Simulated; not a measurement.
input.yaml

```yaml
crystal:
  lattice:
    - [2.1019998273, 1.2135901661, 8.90867]
    - [-2.1019998273, 1.2135901661, 8.90867]
    - [0.0, -2.4271803323, 8.90867]
  atoms:
    - { symbol: Sr, position: [0.0, 0.0, 0.0] }
    - { symbol: Sn, position: [0.2086, 0.2086, 0.2086] }
    - { symbol: Sn, position: [0.7914, 0.7914, 0.7914] }
    - { symbol: As, position: [0.40736, 0.40736, 0.40736] }
    - { symbol: As, position: [0.59264, 0.59264, 0.59264] }
basis:
  ecutwfc: 420
kpoints:
  mp_grid: { grid: [12, 12, 12] }
hamiltonian:
  xc: pbe
scf:
  occupations: { method: gaussian, width: 0.1 }
output:
  forces: true
  stress: true
  eigenvalues: true
relax:
  adjacent_minimum: "off"
  f_tol: 0.005
  max_steps: 80
  cell: { stress_tol: 0.05 }
```

Command:
```bash
dft run input.yaml --threads 1 --pin off --max-ram 2560MiB --backend cpu --events-out ev --progress --plain --runs-dir out
```

All numbers below come from DFT PBE, scalar-relativistic, plane waves, PAW.

Part of what the program printed, abridged:

```
Pseudopotentials: kind: paw
Pseudopotential: Sr, paw, valence charge 10, recommended cutoff 420 eV (normal)
Pseudopotential: Sn, paw, valence charge 14, recommended cutoff 420 eV (normal)
Pseudopotential: As, paw, valence charge 15, recommended cutoff 420 eV (normal)
Functional definition: PBE
Crystal: 5 atoms, lattice volume = 136.354 Å³
Basis set: ecut = 420 eV, 2621 PW (Γ), FFT grids on a1−a3, a2−a3, a3, exchange–correlation on 60×60×128 points (8 copies of the dense FFT grid, shifted against one another)
Bands: 41, of which v1, the nominal top of the filled ones, is band 34 counted from 1 (33 counted from 0)
Symmetry: 12 space group operations
Space group: R-3m (ITA 166), of the structure as read, at distance tolerance 5.1e-5 Å
k-points: 189 of 1728
Initial density: superposition of atomic densities (neutral atoms: chi_scale 0, normalization atom), corrected by the library's trained network
Initial wavefunctions: pseudopotential atomic-orbital guess
Functional: x = pbe(κ = 0.804, μ = 0.21951497), c = pbe(β = 0.06672455)
SCF iter   1: F=—  HF=-25307.644770 eV  |F-HF|=—  |Δ(HF+E_count)|=         —  Δρ=1.62e-3  dr2=6.46e-3  ethr=1.77e-3  ⟨swp⟩=9.3  Hψ=36841  notcnv=0
SCF iter   2: F=—  HF=-25307.643879 eV  |F-HF|=—  |Δ(HF+E_count)|=   8.91e-4  Δρ=1.14e-3  dr2=4.61e-3  ethr=9.51e-6  ⟨swp⟩=2.3  Hψ=13741  notcnv=0
SCF iter   3: F=—  HF=-25307.643394 eV  |F-HF|=—  |Δ(HF+E_count)|=   4.84e-4  Δρ=6.13e-4  dr2=1.81e-3  ethr=6.78e-6  ⟨swp⟩=1.5  Hψ=7501  notcnv=0
SCF iter   4: F=—  HF=-25307.643214 eV  |F-HF|=—  |Δ(HF+E_count)|=   1.80e-4  Δρ=2.11e-4  dr2=2.86e-4  ethr=2.66e-6  ⟨swp⟩=2.0  Hψ=13529  notcnv=0
SCF iter   5: F=—  HF=-25307.643103 eV  |F-HF|=—  |Δ(HF+E_count)|=   1.12e-4  Δρ=1.16e-4  dr2=1.40e-4  ethr=4.21e-7  ⟨swp⟩=2.0  Hψ=13527  notcnv=0
SCF iter   6: F=—  HF=-25307.643094 eV  |F-HF|=—  |Δ(HF+E_count)|=   9.02e-6  Δρ=5.39e-5  dr2=3.53e-5  ethr=2.06e-7  ⟨swp⟩=2.0  Hψ=7899  notcnv=0
SCF iter   7: F=—  HF=-25307.643087 eV  |F-HF|=—  |Δ(HF+E_count)|=   6.51e-6  Δρ=2.71e-5  dr2=6.72e-6  ethr=5.19e-8  ⟨swp⟩=2.0  Hψ=8065  notcnv=0
SCF iter   8: F=—  HF=-25307.643087 eV  |F-HF|=—  |Δ(HF+E_count)|=   6.54e-7  Δρ=1.07e-5  dr2=1.18e-6  ethr=9.88e-9  ⟨swp⟩=2.0  Hψ=8049  notcnv=0
SCF iter   9: F=—  HF=-25307.643087 eV  |F-HF|=—  |Δ(HF+E_count)|=   1.40e-7  Δρ=4.82e-6  dr2=2.86e-7  ethr=1.73e-9  ⟨swp⟩=2.0  Hψ=7901  notcnv=0
SCF iter  10: F=-25307.643086 eV  HF=-25307.643086 eV  |F-HF|=3.49e-10  |Δ(HF+E_count)|=   4.47e-8  Δρ=9.54e-7  dr2=2.52e-9  ethr=1.47e-10  ⟨swp⟩=10.3  Hψ=31067  notcnv=0
SCF 1 converged in 10 iterations: F = -25307.643086 eV  dr2 = 2.52e-9
relax step   1: F+E_penalty+E_count = -25307.64308646 eV  Δ(F+E_penalty+E_count) = +0.000e0 eV  max|allowed force component| = 1.451e-1 eV/Å  Δτ_max = 0.0000 Å  P = +2.468 GPa  Ω = 136.354 Å³  (10 SCF iters, dr2 threshold 1.00e-7 eV, accepted)
Crystal: 5 atoms, lattice volume = 147.873 Å³
Basis set: ecut = 420 eV, 2911 PW (Γ), FFT grids on a1−a3, a2−a3, a3, exchange–correlation on 60×60×128 points (8 copies of the dense FFT grid, shifted against one another)
Initial density: handed on by an earlier stage of this run
Initial wavefunctions: those handed on with the density
SCF iter   1: F=—  HF=-25307.704215 eV  |F-HF|=—  |Δ(HF+E_count)|=         —  Δρ=5.20e-3  dr2=2.26e-1  ethr=3.23e-4  ⟨swp⟩=1.0  Hψ=40797  notcnv=0
SCF iter   2: F=—  HF=-25307.685990 eV  |F-HF|=—  |Δ(HF+E_count)|=   1.82e-2  Δρ=3.24e-3  dr2=1.02e-1  ethr=3.23e-4  ⟨swp⟩=1.0  Hψ=7749  notcnv=0
SCF iter   3: F=—  HF=-25307.673363 eV  |F-HF|=—  |Δ(HF+E_count)|=   1.26e-2  Δρ=6.89e-4  dr2=3.26e-3  ethr=1.50e-4  ⟨swp⟩=2.4  Hψ=9859  notcnv=0
SCF iter   4: F=—  HF=-25307.673207 eV  |F-HF|=—  |Δ(HF+E_count)|=   1.56e-4  Δρ=2.80e-4  dr2=4.06e-4  ethr=4.79e-6  ⟨swp⟩=2.0  Hψ=8881  notcnv=0
SCF iter   5: F=—  HF=-25307.673218 eV  |F-HF|=—  |Δ(HF+E_count)|=   1.03e-5  Δρ=1.05e-4  dr2=4.94e-5  ethr=5.97e-7  ⟨swp⟩=3.0  Hψ=13989  notcnv=0
SCF iter   6: F=—  HF=-25307.673230 eV  |F-HF|=—  |Δ(HF+E_count)|=   1.27e-5  Δρ=3.81e-5  dr2=3.90e-6  ethr=7.27e-8  ⟨swp⟩=2.0  Hψ=13987  notcnv=0
SCF iter   7: F=—  HF=-25307.673228 eV  |F-HF|=—  |Δ(HF+E_count)|=   2.40e-6  Δρ=2.36e-5  dr2=1.89e-6  ethr=7.35e-10  ⟨swp⟩=9.5  Hψ=43062  notcnv=0
SCF iter   8: F=-25307.673228 eV  HF=-25307.673228 eV  |F-HF|=1.05e-8  |Δ(HF+E_count)|=   5.63e-7  Δρ=8.85e-6  dr2=2.64e-7  ethr=7.35e-10  ⟨swp⟩=3.3  Hψ=34673  notcnv=0
SCF 2 converged in 8 iterations: F = -25307.673228 eV  dr2 = 2.64e-7
relax step   2: F+E_penalty+E_count = -25307.67322848 eV  Δ(F+E_penalty+E_count) = -3.014e-2 eV  max|allowed force component| = 9.576e-2 eV/Å  Δτ_max = 0.0805 Å  P = -1.048 GPa  Ω = 147.873 Å³  energy of the carried Pulay correction = -1.632e-3 eV  (8 SCF iters, dr2 threshold 5.00e-7 eV, accepted)
Crystal: 5 atoms, lattice volume = 144.251 Å³
Basis set: ecut = 420 eV, 2833 PW (Γ), FFT grids on a1−a3, a2−a3, a3, exchange–correlation on 60×60×128 points (8 copies of the dense FFT grid, shifted against one another)
SCF iter   1: F=—  HF=-25307.698409 eV  |F-HF|=—  |Δ(HF+E_count)|=         —  Δρ=2.10e-3  dr2=2.03e-2  ethr=2.98e-5  ⟨swp⟩=1.0  Hψ=45116  notcnv=0
SCF iter   2: F=—  HF=-25307.695631 eV  |F-HF|=—  |Δ(HF+E_count)|=   2.78e-3  Δρ=1.17e-3  dr2=1.15e-3  ethr=2.98e-5  ⟨swp⟩=2.0  Hψ=8557  notcnv=0
SCF iter   3: F=—  HF=-25307.695646 eV  |F-HF|=—  |Δ(HF+E_count)|=   1.54e-5  Δρ=6.20e-4  dr2=3.39e-4  ethr=1.69e-6  ⟨swp⟩=1.2  Hψ=8042  notcnv=0
SCF iter   4: F=—  HF=-25307.695730 eV  |F-HF|=—  |Δ(HF+E_count)|=   8.46e-5  Δρ=9.11e-5  dr2=1.83e-5  ethr=4.99e-7  ⟨swp⟩=2.0  Hψ=13951  notcnv=0
SCF iter   5: F=—  HF=-25307.695727 eV  |F-HF|=—  |Δ(HF+E_count)|=   2.96e-6  Δρ=4.38e-5  dr2=4.50e-6  ethr=2.69e-8  ⟨swp⟩=2.0  Hψ=13988  notcnv=0
SCF iter   6: F=-25307.695730 eV  HF=-25307.695730 eV  |F-HF|=2.90e-7  |Δ(HF+E_count)|=   2.12e-6  Δρ=1.39e-5  dr2=4.26e-7  ethr=7.35e-10  ⟨swp⟩=6.2  Hψ=39710  notcnv=0
SCF 3 converged in 6 iterations: F = -25307.695730 eV  dr2 = 4.26e-7
relax step   3: F+E_penalty+E_count = -25307.69572988 eV  Δ(F+E_penalty+E_count) = -2.250e-2 eV  max|allowed force component| = 4.903e-2 eV/Å  Δτ_max = 0.0420 Å  P = -0.194 GPa  Ω = 144.251 Å³  energy of the carried Pulay correction = -1.133e-3 eV  (6 SCF iters, dr2 threshold 5.00e-7 eV, accepted)
Crystal: 5 atoms, lattice volume = 143.548 Å³
Basis set: ecut = 420 eV, 2821 PW (Γ), FFT grids on a1−a3, a2−a3, a3, exchange–correlation on 60×60×128 points (8 copies of the dense FFT grid, shifted against one another)
SCF iter   1: F=—  HF=-25307.696504 eV  |F-HF|=—  |Δ(HF+E_count)|=         —  Δρ=3.87e-4  dr2=6.68e-4  ethr=1.03e-6  ⟨swp⟩=2.6  Hψ=38488  notcnv=0
SCF iter   2: F=—  HF=-25307.696391 eV  |F-HF|=—  |Δ(HF+E_count)|=   1.12e-4  Δρ=1.97e-4  dr2=7.06e-5  ethr=9.83e-7  ⟨swp⟩=2.0  Hψ=8611  notcnv=0
SCF iter   3: F=—  HF=-25307.696383 eV  |F-HF|=—  |Δ(HF+E_count)|=   8.05e-6  Δρ=9.13e-5  dr2=1.52e-5  ethr=1.04e-7  ⟨swp⟩=2.0  Hψ=8892  notcnv=0
SCF iter   4: F=—  HF=-25307.696383 eV  |F-HF|=—  |Δ(HF+E_count)|=   8.50e-7  Δρ=2.09e-5  dr2=1.24e-6  ethr=2.24e-8  ⟨swp⟩=2.0  Hψ=13988  notcnv=0
SCF iter   5: F=—  HF=-25307.696382 eV  |F-HF|=—  |Δ(HF+E_count)|=   2.27e-7  Δρ=9.71e-6  dr2=2.07e-7  ethr=1.83e-9  ⟨swp⟩=2.0  Hψ=13994  notcnv=0
SCF iter   6: F=-25307.696382 eV  HF=-25307.696382 eV  |F-HF|=1.10e-8  |Δ(HF+E_count)|=   3.09e-8  Δρ=3.20e-6  dr2=1.96e-8  ethr=2.21e-10  ⟨swp⟩=6.8  Hψ=33577  notcnv=0
SCF 4 converged in 6 iterations: F = -25307.696382 eV  dr2 = 1.96e-8
relax step   4: F+E_penalty+E_count = -25307.69638235 eV  Δ(F+E_penalty+E_count) = -6.525e-4 eV  max|allowed force component| = 2.524e-2 eV/Å  Δτ_max = 0.0078 Å  P = +0.064 GPa  Ω = 143.548 Å³  energy of the carried Pulay correction = -1.035e-3 eV  (6 SCF iters, dr2 threshold 1.50e-7 eV, accepted)
Crystal: 5 atoms, lattice volume = 143.694 Å³
SCF iter   1: F=—  HF=-25307.696479 eV  |F-HF|=—  |Δ(HF+E_count)|=         —  Δρ=1.00e-4  dr2=3.19e-5  ethr=5.23e-8  ⟨swp⟩=3.0  Hψ=40181  notcnv=0
SCF iter   2: F=—  HF=-25307.696478 eV  |F-HF|=—  |Δ(HF+E_count)|=   3.50e-7  Δρ=5.28e-5  dr2=5.82e-6  ethr=4.69e-8  ⟨swp⟩=2.0  Hψ=8582  notcnv=0
SCF iter   3: F=—  HF=-25307.696477 eV  |F-HF|=—  |Δ(HF+E_count)|=   1.42e-6  Δρ=1.85e-5  dr2=9.52e-7  ethr=8.55e-9  ⟨swp⟩=2.0  Hψ=9288  notcnv=0
SCF iter   4: F=—  HF=-25307.696477 eV  |F-HF|=—  |Δ(HF+E_count)|=   1.32e-7  Δρ=5.21e-6  dr2=7.26e-8  ethr=1.40e-9  ⟨swp⟩=2.9  Hψ=13766  notcnv=0
SCF iter   5: F=-25307.696477 eV  HF=-25307.696477 eV  |F-HF|=9.02e-9  |Δ(HF+E_count)|=   3.31e-9  Δρ=1.95e-6  dr2=8.45e-9  ethr=5.85e-11  ⟨swp⟩=6.2  Hψ=32291  notcnv=0
SCF 5 converged in 5 iterations: F = -25307.696477 eV  dr2 = 8.45e-9
relax step   5: F+E_penalty+E_count = -25307.69647666 eV  Δ(F+E_penalty+E_count) = -9.431e-5 eV  max|allowed force component| = 3.419e-4 eV/Å  Δτ_max = 0.0019 Å  P =  0.000 GPa  Ω = 143.694 Å³  energy of the carried Pulay correction = -1.056e-3 eV  (5 SCF iters, dr2 threshold 3.98e-8 eV, accepted)
Initial wavefunctions: pseudopotential atomic-orbital guess (no wavefunctions were taken with the density)
SCF iter   1: F=—  HF=-25307.697523 eV  |F-HF|=—  |Δ(HF+E_count)|=         —  Δρ=4.78e-5  dr2=5.01e-7  ethr=2.76e-6  ⟨swp⟩=3.0  Hψ=53829  notcnv=0
SCF iter   2: F=—  HF=-25307.697540 eV  |F-HF|=—  |Δ(HF+E_count)|=   1.72e-5  Δρ=2.45e-5  dr2=1.67e-7  ethr=7.37e-10  ⟨swp⟩=4.0  Hψ=20685  notcnv=0
SCF iter   3: F=—  HF=-25307.697542 eV  |F-HF|=—  |Δ(HF+E_count)|=   2.32e-6  Δρ=9.74e-6  dr2=2.98e-8  ethr=2.46e-10  ⟨swp⟩=2.0  Hψ=9640  notcnv=0
SCF iter   4: F=—  HF=-25307.697543 eV  |F-HF|=—  |Δ(HF+E_count)|=   3.42e-7  Δρ=6.67e-7  dr2=6.45e-10  ethr=4.39e-11  ⟨swp⟩=2.0  Hψ=13995  notcnv=0
SCF iter   5: F=—  HF=-25307.697543 eV  |F-HF|=—  |Δ(HF+E_count)|=  4.77e-10  Δρ=3.64e-7  dr2=1.60e-10  ethr=1.00e-12  ⟨swp⟩=2.0  Hψ=14005  notcnv=0
SCF iter   6: F=-25307.697543 eV  HF=-25307.697543 eV  |F-HF|=3.64e-12  |Δ(HF+E_count)|=  4.84e-10  Δρ=9.88e-8  dr2=4.62e-11  ethr=1.00e-12  ⟨swp⟩=6.5  Hψ=31261  notcnv=0
SCF 6 converged in 6 iterations: F = -25307.697543 eV  dr2 = 4.62e-11
SCF converged after 6 iterations
Free energy (F): -25307.697543 eV
Harris-Foulkes:  -25307.697543 eV  (|F-HF|=3.64e-12)
Internal energy: -25307.696604 eV  (E = F + TS)
E sigma→0 (E₀):  -25307.697073 eV
Entropy (-TS):   -0.000939 eV (-0.188 meV/atom)
Fermi energy:    9.287328 eV
--- Per-component energies (eV) ---
  E_band       = -799.554457
  E_kinetic    = 822.967205
  E_local      = -6486.571964  (includes V_loc(G=0)·N_el)
  E_nonlocal   = -1204.810473
  E_hartree    = 3432.466064
  E_xc         = -1097.465060
  E_vxc        = -513.107370  (∫ρ·V_xc dr)
  E_paw        = -14635.093024  (= ΣΔE_a)
  E_vpaw       = -282.964019  (= ΣTr[D̂ρ^β])
  E_aug_tail   = 0.000014  (compensation charges beyond the density's cutoff)
  E_ewald      = -6139.189367
  E_smearing   = -0.000939  (= −TS)
--- Forces (eV/Å), atoms counted from 1 ---
  atom   1  Sr     0.00000000     0.00000000     0.00000000
  atom   2  Sn     0.00000000     0.00000000    -0.00000136
  atom   3  Sn     0.00000000     0.00000000     0.00000136
  atom   4  As     0.00000000     0.00000000    -0.00004987
  atom   5  As     0.00000000     0.00000000     0.00004987
--- Stress (GPa, compression-positive) ---
        0.001393       0.000000       0.000000
        0.000000       0.001393       0.000000
        0.000000       0.000000      -0.001214
  P = ⅓ Tr σ = 0.0005 GPa (0.005 kbar)
--- Band table (eV; the first three rows and the last of 189) ---
  k-point 0: bands = ["-26.5830", "-26.2559", "-26.2559", "-26.2559", "-26.2559", "-26.2280", "-26.2280", "-26.2280", "-26.2280", "-26.2144", "-26.2144", "-12.6244", "-12.6244", "-12.5947", "-12.5947", "-12.5754", "-12.5570", "-12.5570", "-12.5405", "-12.5306", "-12.5306", "-8.7204", "-8.5493", "-8.5493", "-2.8640", "-2.3082", "1.5728", "4.4122", "6.8075", "7.4894", "7.4894", "7.9013", "7.9013", "9.2032", "9.3601", "10.3831", "10.3831", "11.7664", "12.0069", "12.1274", "12.1274"]
  k-point 1: bands = ["-26.5825", "-26.2559", "-26.2559", "-26.2559", "-26.2558", "-26.2281", "-26.2281", "-26.2280", "-26.2279", "-26.2144", "-26.2144", "-12.6242", "-12.6238", "-12.5949", "-12.5933", "-12.5741", "-12.5578", "-12.5576", "-12.5421", "-12.5305", "-12.5303", "-8.7159", "-8.5638", "-8.5522", "-2.8004", "-2.2680", "1.6105", "4.2632", "6.7000", "7.3536", "7.4486", "7.4487", "7.7101", "9.1499", "9.7573", "10.5291", "10.6365", "11.5341", "11.8329", "11.9943", "12.0786"]
  k-point 2: bands = ["-26.5813", "-26.2559", "-26.2558", "-26.2558", "-26.2555", "-26.2281", "-26.2281", "-26.2280", "-26.2274", "-26.2143", "-26.2143", "-12.6235", "-12.6224", "-12.5955", "-12.5893", "-12.5702", "-12.5604", "-12.5591", "-12.5458", "-12.5304", "-12.5295", "-8.7035", "-8.6027", "-8.5601", "-2.6153", "-2.1519", "1.7008", "3.8547", "6.0320", "7.0639", "7.2978", "7.3529", "7.4038", "8.6019", "10.1796", "10.7679", "10.9897", "11.1241", "11.8219", "11.8314", "12.1950"]
  k-point 188: bands = ["-26.5830", "-26.2559", "-26.2559", "-26.2559", "-26.2559", "-26.2280", "-26.2280", "-26.2280", "-26.2280", "-26.2144", "-26.2144", "-12.6244", "-12.6244", "-12.5947", "-12.5947", "-12.5753", "-12.5570", "-12.5570", "-12.5405", "-12.5306", "-12.5306", "-8.7207", "-8.5493", "-8.5493", "-2.6314", "-2.5916", "1.8580", "3.8419", "7.4802", "7.4802", "7.7115", "7.9008", "7.9008", "8.5729", "9.3723", "10.8054", "10.8054", "11.1395", "11.2958", "11.2958", "12.2690"]
--- Relaxed structure (5 steps of the walk, 5 accepted, 1 SCFs on fresh bases) ---
  F+E_penalty+E_count = -25307.69754268 eV   max|allowed force component| = 4.987e-5 eV/Å   (the final SCF, on the basis selected at the relaxed cell)
  cell:  # Å, volume = 143.6938 Å³
    - [2.13699677, 1.23379566, 9.08321758]
    - [-2.13699677, 1.23379566, 9.08321758]
    - [0.0, -2.46759132, 9.08321758]
  atoms:
    - { symbol: Sr, position: [0.0, 0.0, 0.0] }
    - { symbol: Sn, position: [0.21004102, 0.21004102, 0.21004102] }
    - { symbol: Sn, position: [0.78995897, 0.78995897, 0.78995897] }
    - { symbol: As, position: [0.40619220, 0.40619220, 0.40619220] }
    - { symbol: As, position: [0.59380779, 0.59380779, 0.59380779] }
```

The relaxation met its thresholds.

It took 16 min on 1 thread of Intel(R) Xeon(R) Processor @ 2.50GHz (Skylake/Cascade Lake) (shared host), peak memory 0.99 GiB.